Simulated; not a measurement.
The system is MoS2.

```
Mo S
1.0
     1.58550    0.91539    6.11500
    -1.58550    0.91539    6.11500
     0.00000   -1.83078    6.11500
Mo S
1 2
Direct
  0.00000 0.00000 0.00000
  0.25000 0.25000 0.25000
  0.75000 0.75000 0.75000
```

Measurements of this composition are mostly on another form, of space group No. 194.

Program: an electronic-structure code. Alike in all runs: potentials or basis all-electron LAPW, scalar-relativistic; no spin polarisation; cell as given; k mesh 10 × 10 × 10; cutoff (eV) 246; smearing fermi-dirac 0.05 eV; basis error allowed 0.002 eV/atom.

Task: Order these runs on this cell by their pressure, lowest first.
A. level LDA
B. level r2SCAN
C. level PBEsol+U; U Mo d U = 2 eV

Result: A (0.1 GPa), C (2.8 GPa), B (7.0 GPa).

Caveats: U is the effective U less J, on atomic orbitals that reach past the spheres (some runs); U without spin polarisation on a metal has little footing (some runs).

Not every run made on this cell is shown here.

Cost: 3 timed runs behind this (inputs of 3 atoms) needed 11 to 27 s of wall time each, on 2 threads of Intel Xeon 6975P-C (Granite Rapids) or Intel Xeon Platinum 8375C (Ice Lake). The hosts were shared, so the times are rough. The program was a development build.
